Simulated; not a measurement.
**CuPt: the cell at several levels of theory**

Cell and atoms of CuPt in the database structure are relaxed in turn with PBE and r2SCAN.

Code: an electronic-structure code. PAW datasets, plane waves, zero pressure. Computed at 0 K without zero-point motion; spin polarisation is off.

3 further runs of the same task are left out: 3 set aside as unsound or not needed.

## 1. The system as given

Space group R-3m (No. 166), trigonal; conventional cell a = 2.725 Å, c = 12.733 Å, 13.64 Å³ an atom. Cu has 6 Pt at 2.64 Å and 6 Cu at 2.72 Å; Pt has 6 Cu at 2.64 Å and 6 Pt at 2.72 Å.

The structure in full:

```
Cu Pt
1.0
     1.36230    0.78652    4.24445
    -1.36230    0.78652    4.24445
     0.00000   -1.57305    4.24445
Cu Pt
1 1
Direct
  0.00000 0.00000 0.00000
  0.50000 0.50000 0.50000
```

## 2. Relaxing with PBE

The input, input.yaml:

```yaml
crystal:
  lattice:
    - [1.3622969706, 0.7865225227, 4.24445499]
    - [-1.3622969706, 0.7865225227, 4.24445499]
    - [0.0, -1.5730450453, 4.24445499]
  atoms:
    - { symbol: Cu, position: [0.0, 0.0, 0.0] }
    - { symbol: Pt, position: [0.5, 0.5, 0.5] }
kpoints:
  mp_grid: { grid: [10, 10, 10] }
hamiltonian:
  xc: pbe
scf:
  occupations: { method: fermi_dirac, width: 0.02 }
relax:
  f_tol: 0.005
  cell: {}
```

Started as:

```sh
$ dft run input.yaml --threads 1 --pin off --max-ram 2304MiB --backend cpu --events-out ev --progress --plain --runs-dir out
```

Log:

```text
Warning: RAYON_NUM_THREADS=1 ignored (pool sized by the plan → 1); use --threads N
basis.fft_grid_basis auto: the FFT boxes are laid along the combinations [[1, 0, -1], [0, 1, -1], [0, 0, 1]] of the cell's own vectors, 2.725, 2.725 and 4.527 Å long. The dense box has 20×20×32 points. Along the cell's own vectors, as sized, it would have 32×32×32, 2.56 times as many. Of the 12 symmetry operations that the crystal satisfies within crystal.symmetry.tolerance (time reversal apart; of a slab, those that keep its plane) the dense box along the cell's own vectors carries 12, and the one as laid loses 8 of those. basis.fft_grid_basis: typed keeps the cell's own vectors: state it where this run's energies or levels are differenced outside the engine with another run's, or held beside a run that keeps those vectors.
Engine: dft, x86_64-unknown-linux-gnu
Pseudopotentials: kind: paw
Pseudopotential: Cu, paw, valence charge 19, recommended cutoff 420 eV (normal), Cu.paw
Pseudopotential: Pt, paw, valence charge 18, recommended cutoff 420 eV (normal), Pt.paw
Functional definition: PBE
  parameter kappa = 0.804
  parameter beta = 0.06672455060314922
  exchange = pbe_x(kappa = kappa, mu = beta*pi^2/3)
  correlation = pbe_c(beta = beta)
Crystal: 2 atoms, lattice volume = 27.287 Å³
Basis set: ecut = 420 eV, 537 PW (Γ), FFT grids on a1−a3, a2−a3, a3, exchange–correlation on 40×40×64 points (8 copies of the dense FFT grid, shifted against one another)
Bands: 23, of which v1, the nominal top of the filled ones, is band 19 counted from 1 (18 counted from 0)
Symmetry: 12 space group operations
Space group: R-3m (ITA 166), of the structure as read, at distance tolerance 3.0e-5 Å
k-points: 116 of 1000
Non-local potential: Cu, projectors of the file, l = 0: 3, l = 1: 2, l = 2: 3, l = 3: 1
Non-local potential: Pt, projectors of the file, l = 0: 3, l = 1: 2, l = 2: 2, l = 3: 1
PAW form: soft (Blöchl's): semilocal exchange-correlation on the pseudo side does not see the compensation charge
PAW one-centre angular grid: Cu, 590 points (default); XC on 64 Gauss nodes
PAW one-centre angular grid: Pt, 590 points (default); XC on 64 Gauss nodes
Initial density: superposition of atomic densities (neutral atoms: chi_scale 0, normalization atom), corrected by the library's trained network
Initial wavefunctions: pseudopotential atomic-orbital guess
Functional: x = pbe(κ = 0.804, μ = 0.2195149727645171), c = pbe(β = 0.06672455060314922)
SCF iter   1: F=—  HF=-19148.484431 eV  |F-HF|=—  |Δ(HF+E_count)|=         —  Δρ=1.02e-2  dr2=3.50e-2  ethr=1.77e-3  ⟨swp⟩=5.2  Hψ=10616  notcnv=0
preconditioner: auto → Kerker (q_TF=auto, 2.870 Å⁻¹)  [metal: Δε(μ)=0.013 eV  Ē_g=10.701 eV  σ=0.020 eV  W_gap=0.16  n_scr=14 (ndim 8)  ℏωp=32.6 eV  f_vac=0.000  D(μ)=1.42/eV (n_scr^D=16)]
SCF iter   2: F=—  HF=-19148.481813 eV  |F-HF|=—  |Δ(HF+E_count)|=   2.62e-3  Δρ=4.58e-3  dr2=1.13e-2  ethr=9.46e-5  ⟨swp⟩=2.0  Hψ=4133  notcnv=0  defer=34
SCF iter   3: F=—  HF=-19148.479764 eV  |F-HF|=—  |Δ(HF+E_count)|=   2.05e-3  Δρ=2.58e-3  dr2=2.60e-3  ethr=3.05e-5  ⟨swp⟩=3.0  Hψ=4534  notcnv=0  defer=36
SCF iter   4: F=—  HF=-19148.479358 eV  |F-HF|=—  |Δ(HF+E_count)|=   4.06e-4  Δρ=1.11e-3  dr2=2.80e-4  ethr=7.03e-6  ⟨swp⟩=2.3  Hψ=3658  notcnv=0  defer=36
SCF iter   5: F=—  HF=-19148.479286 eV  |F-HF|=—  |Δ(HF+E_count)|=   7.23e-5  Δρ=4.73e-4  dr2=8.49e-5  ethr=7.57e-7  ⟨swp⟩=2.1  Hψ=3903  notcnv=0  defer=36
SCF iter   6: F=—  HF=-19148.479274 eV  |F-HF|=—  |Δ(HF+E_count)|=   1.17e-5  Δρ=1.17e-4  dr2=3.07e-6  ethr=2.29e-7  ⟨swp⟩=2.1  Hψ=3869  notcnv=0  defer=36
SCF iter   7: F=—  HF=-19148.479274 eV  |F-HF|=—  |Δ(HF+E_count)|=   2.19e-7  Δρ=2.23e-5  dr2=1.44e-7  ethr=8.30e-9  ⟨swp⟩=1.7  Hψ=3478  notcnv=0  defer=36
SCF iter   8: F=-19148.479274 eV  HF=-19148.479274 eV  |F-HF|=2.14e-8  |Δ(HF+E_count)|=   3.96e-8  Δρ=8.35e-6  dr2=1.72e-8  ethr=2.70e-10  ⟨swp⟩=4.0  Hψ=9008  notcnv=0
SCF 1 converged in 8 iterations: F = -19148.479274 eV  dr2 = 1.72e-8
relax step   1: F+E_penalty+E_count = -19148.47927351 eV  Δ(F+E_penalty+E_count) = +0.000e0 eV  max|allowed force component| = 1.643e-32 eV/Å  Δτ_max = 0.0000 Å  P = +5.524 GPa  Ω = 27.287 Å³  (8 SCF iters, dr2 threshold 1.00e-7 eV, accepted)
Crystal: 2 atoms, lattice volume = 28.247 Å³
Basis set: ecut = 420 eV, 549 PW (Γ), FFT grids on a1−a3, a2−a3, a3, exchange–correlation on 40×40×64 points (8 copies of the dense FFT grid, shifted against one another)
Initial density: handed on by an earlier stage of this run
Initial wavefunctions: those handed on with the density
iter 1 solved again at ethr=2.60e-5 eV; its pass at ethr=3.10e-3 eV (dr2=9.63e-3 eV) is discarded
SCF iter   1: F=—  HF=-19148.494147 eV  |F-HF|=—  |Δ(HF+E_count)|=         —  Δρ=5.77e-3  dr2=9.88e-3  ethr=2.60e-5  ⟨swp⟩=2.0  Hψ=14847  notcnv=0
preconditioner: auto → Kerker (q_TF=auto, 2.854 Å⁻¹)  [metal: Δε(μ)=0.021 eV  Ē_g=10.399 eV  σ=0.020 eV  W_gap=0.25  n_scr=14 (ndim 8)  ℏωp=32.0 eV  f_vac=0.000  D(μ)=1.24/eV (n_scr^D=14)]
SCF iter   2: F=—  HF=-19148.492445 eV  |F-HF|=—  |Δ(HF+E_count)|=   1.70e-3  Δρ=2.41e-3  dr2=3.07e-3  ethr=2.60e-5  ⟨swp⟩=2.7  Hψ=3957  notcnv=0
SCF iter   3: F=—  HF=-19148.491900 eV  |F-HF|=—  |Δ(HF+E_count)|=   5.46e-4  Δρ=1.20e-3  dr2=4.60e-4  ethr=8.31e-6  ⟨swp⟩=2.0  Hψ=3026  notcnv=0
SCF iter   4: F=—  HF=-19148.491796 eV  |F-HF|=—  |Δ(HF+E_count)|=   1.03e-4  Δρ=5.17e-4  dr2=1.23e-4  ethr=1.24e-6  ⟨swp⟩=2.0  Hψ=3530  notcnv=0
SCF iter   5: F=—  HF=-19148.491771 eV  |F-HF|=—  |Δ(HF+E_count)|=   2.53e-5  Δρ=1.42e-4  dr2=9.60e-6  ethr=3.32e-7  ⟨swp⟩=1.1  Hψ=2677  notcnv=0
SCF iter   6: F=—  HF=-19148.491771 eV  |F-HF|=—  |Δ(HF+E_count)|=   1.39e-7  Δρ=3.43e-5  dr2=5.42e-7  ethr=2.59e-8  ⟨swp⟩=2.0  Hψ=3391  notcnv=0
SCF iter   7: F=—  HF=-19148.491771 eV  |F-HF|=—  |Δ(HF+E_count)|=   1.42e-7  Δρ=1.19e-5  dr2=3.38e-8  ethr=5.41e-10  ⟨swp⟩=4.0  Hψ=9583  notcnv=0
SCF iter   8: F=-19148.491771 eV  HF=-19148.491771 eV  |F-HF|=3.59e-9  |Δ(HF+E_count)|=   8.69e-9  Δρ=3.23e-6  dr2=2.80e-9  ethr=9.14e-11  ⟨swp⟩=3.9  Hψ=8201  notcnv=0
SCF 2 converged in 8 iterations: F = -19148.491771 eV  dr2 = 2.80e-9
relax step   2: F+E_penalty+E_count = -19148.49177075 eV  Δ(F+E_penalty+E_count) = -1.250e-2 eV  max|allowed force component| = 2.524e-28 eV/Å  Δτ_max = 0.0000 Å  P = -1.553 GPa  Ω = 28.247 Å³  energy of the carried Pulay correction = -5.885e-4 eV  (8 SCF iters, dr2 threshold 2.00e-7 eV, accepted)
Crystal: 2 atoms, lattice volume = 28.049 Å³
iter 1 solved again at ethr=1.78e-6 eV; its pass at ethr=3.10e-3 eV (dr2=6.58e-4 eV) is discarded
SCF iter   1: F=—  HF=-19148.493840 eV  |F-HF|=—  |Δ(HF+E_count)|=         —  Δρ=1.24e-3  dr2=5.35e-4  ethr=1.78e-6  ⟨swp⟩=2.1  Hψ=13256  notcnv=0
preconditioner: auto → Kerker (q_TF=auto, 2.857 Å⁻¹)  [metal: Δε(μ)=0.038 eV  Ē_g=10.453 eV  σ=0.020 eV  W_gap=0.40  n_scr=14 (ndim 8)  ℏωp=32.1 eV  f_vac=0.000  D(μ)=1.24/eV (n_scr^D=14)]
SCF iter   2: F=—  HF=-19148.493759 eV  |F-HF|=—  |Δ(HF+E_count)|=   8.15e-5  Δρ=6.36e-4  dr2=2.02e-4  ethr=1.45e-6  ⟨swp⟩=1.0  Hψ=2668  notcnv=0
SCF iter   3: F=—  HF=-19148.493724 eV  |F-HF|=—  |Δ(HF+E_count)|=   3.50e-5  Δρ=3.53e-4  dr2=2.90e-5  ethr=5.45e-7  ⟨swp⟩=2.2  Hψ=3655  notcnv=0
SCF iter   4: F=—  HF=-19148.493716 eV  |F-HF|=—  |Δ(HF+E_count)|=   8.05e-6  Δρ=1.13e-4  dr2=7.53e-6  ethr=7.85e-8  ⟨swp⟩=2.0  Hψ=4250  notcnv=0
SCF iter   5: F=—  HF=-19148.493714 eV  |F-HF|=—  |Δ(HF+E_count)|=   1.78e-6  Δρ=6.02e-5  dr2=9.75e-7  ethr=2.04e-8  ⟨swp⟩=2.1  Hψ=3656  notcnv=0
SCF iter   6: F=-19148.493714 eV  HF=-19148.493714 eV  |F-HF|=2.81e-8  |Δ(HF+E_count)|=   1.12e-7  Δρ=1.01e-5  dr2=3.05e-8  ethr=5.41e-10  ⟨swp⟩=3.0  Hψ=10091  notcnv=0
SCF 3 converged in 6 iterations: F = -19148.493714 eV  dr2 = 3.05e-8
relax step   3: F+E_penalty+E_count = -19148.49371376 eV  Δ(F+E_penalty+E_count) = -1.943e-3 eV  max|allowed force component| = 3.366e-29 eV/Å  Δτ_max = 0.0000 Å  P = -0.180 GPa  Ω = 28.049 Å³  energy of the carried Pulay correction = -4.665e-4 eV  (6 SCF iters, dr2 threshold 2.00e-7 eV, accepted)
Crystal: 2 atoms, lattice volume = 28.015 Å³
iter 1 solved again at ethr=1.83e-7 eV; its pass at ethr=3.10e-3 eV (dr2=6.77e-5 eV) is discarded
SCF iter   1: F=—  HF=-19148.493959 eV  |F-HF|=—  |Δ(HF+E_count)|=         —  Δρ=3.69e-4  dr2=2.64e-5  ethr=1.83e-7  ⟨swp⟩=3.2  Hψ=14283  notcnv=0
preconditioner: auto → Kerker (q_TF=auto, 2.858 Å⁻¹)  [metal: Δε(μ)=0.039 eV  Ē_g=10.469 eV  σ=0.020 eV  W_gap=0.42  n_scr=14 (ndim 8)  ℏωp=32.1 eV  f_vac=0.000  D(μ)=1.20/eV (n_scr^D=8)]
SCF iter   2: F=—  HF=-19148.493958 eV  |F-HF|=—  |Δ(HF+E_count)|=   1.57e-6  Δρ=2.06e-4  dr2=1.07e-5  ethr=7.13e-8  ⟨swp⟩=1.0  Hψ=2668  notcnv=0
SCF iter   3: F=—  HF=-19148.493956 eV  |F-HF|=—  |Δ(HF+E_count)|=   1.67e-6  Δρ=3.08e-5  dr2=6.41e-7  ethr=2.90e-8  ⟨swp⟩=1.0  Hψ=2674  notcnv=0
SCF iter   4: F=—  HF=-19148.493956 eV  |F-HF|=—  |Δ(HF+E_count)|=   1.53e-7  Δρ=2.73e-5  dr2=2.13e-7  ethr=1.73e-9  ⟨swp⟩=2.1  Hψ=3762  notcnv=0
iter 5 did not close the SCF: its close was put off for the readings that it lacked (scf_convergence_deferred on its scf_iter line)
SCF iter   5: F=-19148.493956 eV  HF=-19148.493956 eV  |F-HF|=5.18e-9  |Δ(HF+E_count)|=   4.53e-8  Δρ=9.60e-6  dr2=1.40e-8  ethr=5.76e-10  ⟨swp⟩=2.0  Hψ=3687  notcnv=0
SCF iter   6: F=-19148.493956 eV  HF=-19148.493956 eV  |F-HF|=9.46e-11  |Δ(HF+E_count)|=   1.40e-9  Δρ=1.56e-6  dr2=4.92e-10  ethr=3.78e-11  ⟨swp⟩=2.0  Hψ=8469  notcnv=0
SCF 4 converged in 6 iterations: F = -19148.493956 eV  dr2 = 4.92e-10
relax step   4: F+E_penalty+E_count = -19148.49395587 eV  Δ(F+E_penalty+E_count) = -2.421e-4 eV  max|allowed force component| = 3.366e-29 eV/Å  Δτ_max = 0.0000 Å  P = +0.096 GPa  Ω = 28.015 Å³  energy of the carried Pulay correction = -4.442e-4 eV  (6 SCF iters, dr2 threshold 2.00e-7 eV, accepted)
Crystal: 2 atoms, lattice volume = 28.029 Å³
iter 1 solved again at ethr=5.57e-9 eV; its pass at ethr=3.10e-3 eV (dr2=2.06e-6 eV) is discarded
SCF iter   1: F=—  HF=-19148.493953 eV  |F-HF|=—  |Δ(HF+E_count)|=         —  Δρ=9.67e-5  dr2=2.17e-6  ethr=5.57e-9  ⟨swp⟩=3.2  Hψ=13662  notcnv=0
preconditioner: auto → Kerker (q_TF=auto, 2.858 Å⁻¹)  [metal: Δε(μ)=0.040 eV  Ē_g=10.465 eV  σ=0.020 eV  W_gap=0.43  n_scr=14 (ndim 8)  ℏωp=32.1 eV  f_vac=0.000  D(μ)=1.20/eV (n_scr^D=8)]
SCF iter   2: F=—  HF=-19148.493954 eV  |F-HF|=—  |Δ(HF+E_count)|=   1.03e-6  Δρ=3.84e-5  dr2=6.02e-7  ethr=5.57e-9  ⟨swp⟩=2.3  Hψ=3534  notcnv=0
SCF iter   3: F=—  HF=-19148.493954 eV  |F-HF|=—  |Δ(HF+E_count)|=   1.18e-7  Δρ=2.00e-5  dr2=1.17e-7  ethr=1.63e-9  ⟨swp⟩=1.3  Hψ=2867  notcnv=0
iter 4 did not close the SCF: its close was put off for the readings that it lacked (scf_convergence_deferred on its scf_iter line)
SCF iter   4: F=-19148.493954 eV  HF=-19148.493954 eV  |F-HF|=1.89e-8  |Δ(HF+E_count)|=   2.32e-8  Δρ=7.31e-6  dr2=2.51e-8  ethr=3.17e-10  ⟨swp⟩=2.1  Hψ=3617  notcnv=0
iter 5 did not close the SCF: its close was put off for the readings that it lacked (scf_convergence_deferred on its scf_iter line)
SCF iter   5: F=-19148.493954 eV  HF=-19148.493954 eV  |F-HF|=2.87e-9  |Δ(HF+E_count)|=   4.68e-9  Δρ=2.25e-6  dr2=2.88e-9  ethr=6.78e-11  ⟨swp⟩=1.2  Hψ=2732  notcnv=0
SCF iter   6: F=-19148.493954 eV  HF=-19148.493954 eV  |F-HF|=1.96e-10  |Δ(HF+E_count)|=  5.46e-11  Δρ=5.78e-7  dr2=1.74e-10  ethr=7.77e-12  ⟨swp⟩=2.0  Hψ=7746  notcnv=0
SCF 5 converged in 6 iterations: F = -19148.493954 eV  dr2 = 1.74e-10
relax step   5: F+E_penalty+E_count = -19148.49395365 eV  Δ(F+E_penalty+E_count) = +2.222e-6 eV  max|allowed force component| = 6.679e-29 eV/Å  Δτ_max = 0.0000 Å  P = -0.001 GPa  Ω = 28.029 Å³  energy of the carried Pulay correction = -4.529e-4 eV  (6 SCF iters, dr2 threshold 5.76e-8 eV, accepted)
Initial wavefunctions: pseudopotential atomic-orbital guess (no wavefunctions were taken with the density)
iter 1 solved again at ethr=1.17e-8 eV; its pass at ethr=3.10e-3 eV (dr2=4.34e-6 eV) is discarded
SCF iter   1: F=—  HF=-19148.494201 eV  |F-HF|=—  |Δ(HF+E_count)|=         —  Δρ=4.44e-4  dr2=1.32e-6  ethr=1.17e-8  ⟨swp⟩=3.3  Hψ=18441  notcnv=0
preconditioner: auto → Kerker (q_TF=auto, 2.858 Å⁻¹)  [metal: Δε(μ)=0.040 eV  Ē_g=10.465 eV  σ=0.020 eV  W_gap=0.42  n_scr=14 (ndim 8)  ℏωp=32.1 eV  f_vac=0.000  D(μ)=1.20/eV (n_scr^D=8)]
SCF iter   2: F=—  HF=-19148.494315 eV  |F-HF|=—  |Δ(HF+E_count)|=   1.15e-4  Δρ=2.27e-4  dr2=5.04e-7  ethr=3.58e-9  ⟨swp⟩=1.0  Hψ=2668  notcnv=0
SCF iter   3: F=—  HF=-19148.494355 eV  |F-HF|=—  |Δ(HF+E_count)|=   3.91e-5  Δρ=2.53e-5  dr2=3.09e-8  ethr=1.36e-9  ⟨swp⟩=1.6  Hψ=3378  notcnv=0
SCF iter   4: F=—  HF=-19148.494355 eV  |F-HF|=—  |Δ(HF+E_count)|=   2.55e-7  Δρ=3.63e-6  dr2=2.02e-9  ethr=8.35e-11  ⟨swp⟩=2.0  Hψ=4816  notcnv=0
SCF iter   5: F=—  HF=-19148.494355 eV  |F-HF|=—  |Δ(HF+E_count)|=   4.04e-9  Δρ=1.67e-6  dr2=1.09e-10  ethr=5.46e-12  ⟨swp⟩=2.0  Hψ=3779  notcnv=0
SCF iter   6: F=-19148.494355 eV  HF=-19148.494355 eV  |F-HF|=0.00e0  |Δ(HF+E_count)|=   1.16e-9  Δρ=2.97e-7  dr2=1.25e-11  ethr=1.00e-12  ⟨swp⟩=5.0  Hψ=11234  notcnv=0
SCF 6 converged in 6 iterations: F = -19148.494355 eV  dr2 = 1.25e-11
relax step   6: F+E_penalty+E_count = -19148.49435479 eV  Δ(F+E_penalty+E_count) = -4.011e-4 eV  max|allowed force component| = 3.155e-29 eV/Å  Δτ_max = 0.0000 Å  P = -0.018 GPa  Ω = 28.029 Å³  stress off target by 2.44e-2 GPa  SCF on the basis re-selected at this cell (its energy is not comparable with the rows above)  (6 SCF iters)
basis re-selected at this cell: Δ(F+E_penalty+E_count) = -4.011e-4 eV, ΔP = -0.017 GPa vs the last step (what re-selecting the basis moved, of the pressure what is left beyond the Pulay correction that the steps carried, after the strain that the cell walked since its last selection, with what the two solves' SCF thresholds leave and, on support functions, any second-order correction that the steps lacked; it is no measure of the basis error at this ecutwfc). This SCF's stress stands 2.44e-2 GPa from its target on what of the cell is left free (relax.cell.stress_tol is 5.00e-2 GPa) and its largest allowed force component is 3.16e-29 eV/Å (relax.f_tol is 5.00e-3 eV/Å): within both
SCF converged after 6 iterations
Free energy (F): -19148.494355 eV
Harris-Foulkes:  -19148.494355 eV  (|F-HF|=0.00e0)
Internal energy: -19148.492706 eV  (E = F + TS)
E sigma→0 (E₀):  -19148.493531 eV
Entropy (-TS):   -0.001648 eV (-0.824 meV/atom)
Fermi energy:    19.322250 eV
--- Per-component energies (eV) ---
  E_band       = -500.824848
  E_kinetic    = 937.297041
  E_local      = -5738.918122  (includes V_loc(G=0)·N_el)
  E_nonlocal   = 593.070271
  E_hartree    = 2435.995590
  E_xc         = -350.943770
  E_vxc        = -417.871133  (∫ρ·V_xc dr)
  E_paw        = -11120.086988  (= ΣΔE_a)
  E_vpaw       = -746.394282  (= ΣTr[D̂ρ^β])
  E_aug_tail   = 0.000466  (compensation charges beyond the density's cutoff)
  E_ewald      = -5904.907195
  E_smearing   = -0.001648  (= −TS)
  E_closure    = -0.000000  (closes the sum)
  Σ components = -19148.494355   (vs F -19148.494355, Δ=0.00e0)
--- Forces (eV/Å), atoms counted from 1 ---
  atom   1  Cu    -0.00000000    -0.00000000     0.00000000
  atom   2  Pt    -0.00000000     0.00000000     0.00000000
  max |Σ_I F_I| component: 7.15e-29 eV/Å
--- Stress (GPa, compression-positive) ---
       -0.015157       0.000000      -0.000000
        0.000000      -0.015157      -0.000000
       -0.000000      -0.000000      -0.024375
  P = ⅓ Tr σ = -0.0182 GPa (-0.182 kbar)
--- Relaxed structure (5 steps of the walk, 5 accepted, 1 SCFs on fresh bases) ---
  F+E_penalty+E_count = -19148.49435479 eV   max|allowed force component| = 3.155e-29 eV/Å   (the final SCF, on the basis selected at the relaxed cell)
  cell:  # Å, volume = 28.0294 Å³
    - [1.3671496136341428, 0.7893241974711641, 4.329040841573589]
    - [-1.3671496136341428, 0.7893241974711641, 4.329040841573589]
    - [-3.99843895634268e-34, -1.5786483948913317, 4.329040841582887]
  atoms:
    - { symbol: Cu, position: [-1.5544212505755974e-34, -1.5544212505755974e-34, -1.579928174680916e-34] }
    - { symbol: Pt, position: [0.49999999999999994, 0.49999999999999994, 0.5] }
```

It took 14 s on 1 thread of Intel Xeon Platinum 8375C at 2.90GHz (Ice Lake), shared host; peak memory 0.53 GiB.

The path of the relaxation:

```tsv
step	energy change (meV/atom)	largest force (eV/Å)	pressure (GPa)	volume (Å³/atom)
1	0.0	0.0000	5.52	13.644
2	-6.2	0.0000	-1.55	14.124
3	-7.2	0.0000	-0.18	14.025
4	-7.3	0.0000	0.10	14.007
5	-7.3	0.0000	0.00	14.015
6	-7.5	0.0000	-0.02	14.015
```

Step 6 solves the same cell on a plane-wave basis chosen anew, so the energy can jump there without a move.

The table lists every geometry solved, with passes on a fresh basis, whose energies don't compare exactly with the rows above.

```
                       before   after   change
                a (Å)   2.725   2.734  +0.36 %
                c (Å)  12.733  12.987  +1.99 %
     volume (Å³/atom)  13.644  14.015  +2.72 %
shortest distance (Å)   2.642   2.679  +1.42 %
          space group    R-3m    R-3m     same
```

[end of part 1 of 2]
